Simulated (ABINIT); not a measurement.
The system is TiSe.

```
Se Ti
1.0
     3.55900    0.00000    0.00000
    -1.77950    3.08218    0.00000
     0.00000    0.00000    6.22000
Se Ti
2 2
Direct
  0.66667 0.33333 0.75000
  0.33333 0.66667 0.25000
  0.00000 0.00000 0.50000
  0.00000 0.00000 0.00000
```

| Quantity | Value |
| --- | --- |
| Program | ABINIT 10.8.3 (patched build) |
| Task | relaxation of cell and atoms |
| Functional | LDA |
| Potentials or basis | JTH PAW PBE v2.0 |
| Cutoff | 490 eV |
| k mesh | 7 × 7 × 4 |
| Occupations | fermi-dirac, width 0.05 eV |
| Spin | no spin polarisation |

At the start: pressure -3.6 GPa; volume 17.06 Å³/atom.

Task: Where does the relaxation end?

Result: Over 6 steps the energy falls by 66.0 meV/atom and the volume is 16.13 Å³/atom (-5.4 %); space group P6_3/mmc (No. 194, to 0.05 Å).

The path:
| step | energy change (eV) | largest force (eV/Å) | pressure (GPa) | volume (Å³) |
| --- | --- | --- | --- | --- |
| 1 | 0.0000 | 0.0000 | -3.59 | 68.23 |
| 2 | -0.0347 | 0.0000 | -2.50 | 67.48 |
| 3 | -0.1732 | 0.0000 | 5.97 | 62.59 |
| 4 | -0.2084 | 0.0000 | 4.95 | 62.82 |
| 5 | -0.2637 | 0.0000 | -0.30 | 64.64 |
| 6 | -0.2639 | 0.0000 | -0.01 | 64.53 |

Final structure:
```cif
data_structure
_symmetry_space_group_name_H-M 'P 1'
_symmetry_Int_Tables_number 1
_cell_length_a 3.3359
_cell_length_b 3.3359
_cell_length_c 6.6958
_cell_angle_alpha 90.000
_cell_angle_beta 90.000
_cell_angle_gamma 120.000
_cell_volume 64.53
loop_
_atom_site_label
_atom_site_type_symbol
_atom_site_fract_x
_atom_site_fract_y
_atom_site_fract_z
_atom_site_occupancy
Se1 Se 0.66667 0.33333 0.75000 1
Se2 Se 0.33333 0.66667 0.25000 1
Ti1 Ti 0.00000 0.00000 0.50000 1
Ti2 Ti 0.00000 0.00000 0.00000 1
```

Caveat: the PAW data sets were made with another functional, which shifts forces and pressure a little.

The LDA cell relaxation behind this (4 atoms in its input) took 3.2 min of wall time on one thread of Arm Neoverse V2. The command was `abinit run.abi > log 2>&1`. The host was shared with other jobs, which can slow a run.
